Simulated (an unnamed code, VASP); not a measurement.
## CuO (Tenorite) in VASP and in the unnamed code

```
Cu O
1.0
     2.34185   -1.71130    0.00000
     2.34185    1.71130    0.00000
    -0.85003    0.00000    5.05787
Cu O
2 2
Direct
  0.50000 0.00000 0.50000
  0.00000 0.50000 0.00000
  0.41840 0.58160 0.75000
  0.58160 0.41840 0.25000
```

Alike in both runs: task electric field gradients; functional PBE; k mesh 10 × 10 × 5; occupations fermi-dirac, width 0.05 eV; no spin polarisation.

|  | VASP | unnamed code |
| --- | --- | --- |
| version | VASP 6.6.1 | unnamed code |
| potentials or method | VASP PAW PBE potentials, release 64 (Cu, O), cutoff 520 eV | all-electron PAW datasets made for the crystal |

VASP gave:

| Item | Value |
| --- | --- |
| gap on the k mesh at the Fermi level (eV) | none |
| pressure (GPa) | 6.4 |
| largest component of the traceless stress (GPa) | 1.21 |
| rms of the force components (eV/Å) | 0.089 |
| Vzz of the field gradient on the site that differs most (V/Å²) | -27.6 |

**Question.** What did the unnamed code give for the same quantities?

**Answer.** gap on the k mesh at the Fermi level (eV): none; pressure (GPa): 5.7; largest component of the traceless stress (GPa): 1.19; rms of the force components (eV/Å): 0.106; Vzz of the field gradient on the site that differs most (V/Å²): -24.9.

Atom by atom the forces differ by 0.016 eV/Å (rms over components). A gap of «none» marks a metal or a gap that the smearing closes. The unnamed code ran all-electron here, so the differences hold the error of VASP's frozen core and of both bases.

Caveats: the run has no spin polarisation; semilocal functionals often make such compounds metallic where correlation or magnetic order opens a gap, which also shifts bond lengths.

Cost of the runs:

|  | VASP | unnamed code |
| --- | --- | --- |
| wall time | not given | 20 s |
| run on | 1 core | 2 threads |
| processor | Intel Xeon Platinum 8259CL (Skylake/Cascade Lake) | Arm Neoverse V2 |
| launch command | `mpirun -np 1 vasp_std > vasp.out` | `dft run input.yaml --threads 2 --pin off --max-ram 6144MiB --backend cpu --events-out ev --progress --plain --runs-dir out` |

Each time is that of a single run on a host shared with other jobs, which can slow it. A time includes anything else that the run computed. The unnamed code was a development build. These times show the scale of the cost.
